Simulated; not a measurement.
**GdMg3 (Fm-3m): volume scaled by 0.72**

Method: DFT, PBE, all-electron PAW with datasets made for the crystal, scalar-relativistic.

Command: `dft run input.yaml --threads 2 --pin off --max-ram 6144MiB --backend cpu --events-out ev --progress --plain --runs-dir out`

```yaml
crystal:
  lattice:
    - [0.0, 3.2759068697, 3.2759068697]
    - [3.2759068697, 0.0, 3.2759068697]
    - [3.2759068697, 3.2759068697, 0.0]
  atoms:
    - { symbol: Gd, position: [0.0, 0.0, 0.0], spin: 7.0 }
    - { symbol: Mg, position: [0.5, 0.5, 0.5] }
    - { symbol: Mg, position: [0.25, 0.25, 0.25] }
    - { symbol: Mg, position: [0.75, 0.75, 0.75] }
magnetization:
  spin_polarized: true
kpoints:
  mp_grid: { grid: [6, 6, 6] }
scf:
  occupations: { method: fermi_dirac, width: 0.03 }
hamiltonian:
  xc: pbe
  pseudopotentials: { kind: all_electron, datasets: crystal }
output:
  forces: true
  stress: true
  eigenvalues: false
```

Output:

```
settings of this run that can trade accuracy for cost: output.eigenvalues: false. Do not mix this run's numbers with those of runs without the same settings; the input reference describes each key
hamiltonian.pseudopotentials.datasets: crystal makes datasets for this crystal and solves the spheres of its atoms anew in each pass: cutoff 280.0 eV, the density's 1120.0 eV; for an error of 0.50 meV an atom under PBE, 2.0 meV for the cell; an energy difference from a run of another recipe may be off by several times the error for the cell, under r2SCAN by more, where some 0.1 meV an atom stays a …
Engine: dft
Pseudopotentials: kind: all_electron
Pseudopotential: Gd, paw, valence charge 18, recommended cutoff 280 eV (normal), crystal/all_electron/pbe/scalar/gaussian/Gd, Koelling and Harmon's equation, gaussian nucleus
Pseudopotential: Mg, paw, valence charge 10, recommended cutoff 280 eV (normal), crystal/all_electron/pbe/scalar/gaussian/Mg, Koelling and Harmon's equation, gaussian nucleus
Functional definition: PBE
  parameter kappa = 0.804
  parameter beta = 0.06672455060314922
  exchange = pbe_x(kappa = kappa, mu = beta*pi^2/3)
  correlation = pbe_c(beta = beta)
a search for the magnetic state begins, with frozen cores and fixed partial waves. It gives no result and prints no iterations
the search for the magnetic state of this step took 10 SCF iterations with frozen cores. It stayed in its first state, in which the spheres begin
Crystal: 4 atoms, lattice volume = 70.311 Å³
Basis set: ecut = 280 eV, 725 PW (Γ), exchange–correlation on 54×54×54 points (8 copies of the dense FFT grid, shifted against one another)
Bands: 33, of which v1, the nominal top of the filled ones, is band 24 counted from 1 (23 counted from 0)
Symmetry: 48 space group operations
Space group: Fm-3m (ITA 225), of the structure as read, at distance tolerance 4.1e-5 Å
Magnetic group: BNS 225.116 (UNI 1618), of the structure as read, at distance tolerance 4.1e-5 Å
k-points: 16 of 216
Non-local potential: Gd, projectors of the file, l = 0: 2, l = 1: 2, l = 2: 1, l = 3: 2
Non-local potential: Mg, projectors of the file, l = 0: 3, l = 1: 3
PAW form: soft (Blöchl's): semilocal exchange-correlation on the pseudo side does not see the compensation charge
PAW one-centre angular grid: Gd, 590 points (default); XC on its mesh's 1837 points in the sphere
PAW one-centre angular grid: Mg, 110 points (default); XC on its mesh's 2015 points in the sphere
Initial density: read from a saved state, or passed on in memory by an earlier SCF of this step, an earlier step, the calling program or the single point that the run made first
Starting moments: Σ|m| = 7 μB on 1 of 4 sites; this step starts from the density that it was given
Initial wavefunctions: pseudopotential atomic-orbital guess
Functional: x = pbe(κ = 0.804, μ = 0.2195149727645171), c = pbe(β = 0.06672455060314922)
[...]
Fermi energy:    12.683363 eV
--- Per-component energies (eV) ---
  E_band       = -863.032354
  E_kinetic    = 327.861903
  E_local      = -2817.141802  (includes V_loc(G=0)·N_el)
  E_nonlocal   = -2545.198424
  E_hartree    = 1485.735742
  E_xc         = -173.712182
  E_vxc        = -225.879600  (∫ρ·V_xc dr)
  E_paw        = -327946.756159  (= ΣΔE_a)
  E_vpaw       = -11998.832295  (= ΣTr[D̂ρ^β])
  E_ewald      = -4801.526678
  E_smearing   = -0.003468  (= −TS)
  E_closure    = 13424.684243  (closes the sum)
  Σ components = -323046.056825   (vs F -323046.056825, Δ=0.00e0)
  The terms above E_closure are by the made datasets' own strengths, without shells solved beside the bands.
--- Forces (eV/Å), atoms counted from 1 ---
  atom   1  Gd    -0.00000000     0.00000000    -0.00000000
  atom   2  Mg    -0.00000000    -0.00000000     0.00000000
  atom   3  Mg    -0.00000000    -0.00000000     0.00000000
  atom   4  Mg    -0.00000000    -0.00000000    -0.00000000
  max |Σ_I F_I| component: 8.10e-18 eV/Å
--- Stress (GPa, compression-positive) ---
       25.468730      -0.000000      -0.000000
        0.000000      25.468730       0.000000
       -0.000000       0.000000      25.468730
  P = ⅓ Tr σ = 25.4687 GPa (254.687 kbar)
settings of this run that can trade accuracy for cost: output.eigenvalues: false. Do not mix this run's numbers with those of runs without the same settings; the input reference describes each key
```

Site moments (μB): Gd1 6.95, Mg2 -0.02, Mg3 0.00, Mg4 0.00. Cell moment 7.03 μB.

The magnetic group in the log treats spin as a scalar label, without spin–orbit coupling.

Without U a semilocal functional puts the f levels too near the Fermi level, which can change moments and the order of magnetic states; site and cell moments are spin moments. Spin–orbit coupling is left out although heavy atoms are present. With open f shells a run can end in a state that isn't the lowest. None of this fixes the real material's magnetic order: only patterns that fit the cell were computed, at zero temperature, with a functional that can overstate moments.

It took 9.9 s on 2 threads of Arm Neoverse V1, on a shared host, peak memory 0.74 GiB.
